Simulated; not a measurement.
# Random displacements in InSb

Method: DFT PBEsol, scalar-relativistic, plane waves, PAW. The runs took a 300 eV cutoff, a Γ-centred 4×4×4 mesh and Gaussian smearing (0.15 eV). The mesh is coarse. The cutoff lies under the one recommended for these potentials. No spin polarisation. Energies are free energies at this smearing, counted from the undisturbed cell; pressure is positive in compression.

The starting cell (as given, not relaxed at this level; this rock-salt form isn't the usual structure):

```
CELL_PARAMETERS angstrom
6.14703 0.00000 0.00000
0.00000 -6.14703 0.00000
0.00000 0.00000 -6.14703
ATOMIC_POSITIONS crystal
In 0.00000 0.50000 0.50000
In 0.50000 0.00000 0.50000
In 0.50000 0.50000 0.00000
In 0.00000 0.00000 0.00000
Sb 0.50000 0.00000 0.00000
Sb 0.00000 0.50000 0.00000
Sb 0.00000 0.00000 0.50000
Sb 0.50000 0.50000 0.50000
```

The atoms are displaced (Å, in the unstrained cell):

```tsv
atom	ux	uy	uz
In1	-0.169	0.043	-0.105
In2	0.664	0.189	-0.057
In3	-0.461	0.055	0.285
In4	0.185	0.103	-0.183
Sb5	-0.184	-0.075	-0.065
Sb6	-0.454	-0.016	0.268
Sb7	-0.102	-0.237	0.168
Sb8	0.521	-0.060	-0.311
```

Strain (Voigt, engineering shear): (-0.0236, 0.0398, 0.0657, 0.0366, -0.0431, -0.0057).

Question: What are the energy change, the stress and the forces?

Answer: ΔE = 548.6 meV/atom; stress (xx, yy, zz, yz, xz, xy; compression positive) (19.52, -3.18, -1.56, -0.36, 2.44, -1.58) GPa.
```tsv
atom	Fx (eV/Å)	Fy	Fz
In1	6.56	0.17	0.91
In2	-7.18	1.32	-0.56
In3	-0.35	0.02	-0.97
In4	-1.73	0.20	0.17
Sb5	1.67	-0.01	0.08
Sb6	0.44	-0.15	-0.64
Sb7	7.32	-1.10	0.48
Sb8	-6.73	-0.45	0.53
```

Cost: 1 run of about 0.53 core-minutes, on Arm Neoverse V2 (shared hosts).